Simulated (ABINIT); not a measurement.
BeSe in ABINIT: convergence with smearing width

The system is BeSe.

```xyz
2
Lattice="0.0000 2.5350 2.5350 2.5350 0.0000 2.5350 2.5350 2.5350 0.0000" Properties=species:S:1:pos:R:3 pbc="T T T"
Se    3.8025    3.8025    3.8025
Be    0.0000    0.0000    0.0000
```

| Property | Result |
| --- | --- |
| Program | ABINIT 10.8.3 (patched build) |
| Task | single point |
| Functional | RPBE |
| Potentials or basis | SG15 NC PBE v1.2 |
| Cutoff | 707 eV |
| k mesh | 9 × 9 × 9 |
| Occupations | cold (ABINIT), width 0.272 eV |
| Spin | no spin polarisation |

These are the settings of the first run; the series varies smearing width, with any setting tied to it.

Hardware: 1 thread of Arm Neoverse V1 (shared host).

```tsv
smearing width	energy less the tightest run (meV/atom)	SCF cycles	CPU time (s)	peak memory (GiB)
0.272 eV	0.63	9	11	0.06
0.2 eV	0.34	9	11	0.06
0.136 eV	0.00	9	11	0.06
0.1 eV	0.00	9	11	0.06
0.05 eV	0.00	9	11	0.06
0.025 eV	0.00	9	11	0.06
0.01 eV	0.00	9	11	0.06
```

Against the tightest run, the energy stays within 1 meV/atom from 0.272 eV on. The tightest run that finished is the yardstick and may itself not be fully converged.
